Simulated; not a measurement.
Structures of InGaP2: which is lowest?

Plane-wave DFT with scalar-relativistic PAW potentials, cutoff 500 eV, Γ-centred meshes chosen by cell and gap, Gaussian smearing with energies taken to zero width. Every cell was relaxed (cell and atoms) in a run of its own, within the symmetry of its start. Functional: r2SCAN.

Relaxed structures (starts from databases or built by putting these elements on another compound's sites):
A. R3m, 4 atoms in the computed cell, a = 4.014 Å, c = 19.765 Å; sites (symmetry × multiplicity) In 3m × 3, Ga 3m × 3, P 3m × 3 + 3m × 3; start: database
B. P-4m2, 4 atoms in the computed cell, a = 4.003 Å, c = 5.718 Å; sites (symmetry × multiplicity) In -4m2 × 1, Ga -4m2 × 1, P 2mm. × 2; start: built

Question: Rank them by energy. Could pressure change the order?

Answer:
| structure | group | E − E(lowest) (meV/atom) | V (Å³/atom) | gap on mesh (eV) |
| --- | --- | --- | --- | --- |
| B | P-4m2 | 0.0 | 22.90 | 1.36 |
| A | R3m | 12.7 | 22.98 | 1.08 |

B is lowest, 13 meV/atom under A. The lowest is also the densest of these, so pressure wouldn't bring one of the others in at first order. Other structures may lie lower than all of these, and vibrations aren't counted.

One of the runs behind this, the r2SCAN cell relaxation (4 atoms in its input), took 2.1 min of wall time on one thread of Arm Neoverse V2, with a peak memory of 0.55 GiB. Command: `dft run input.yaml --threads 1 --pin off --max-ram 2560MiB --backend cpu --events-out ev --progress --plain --runs-dir out`. The host was shared with other jobs. The program was a development build.
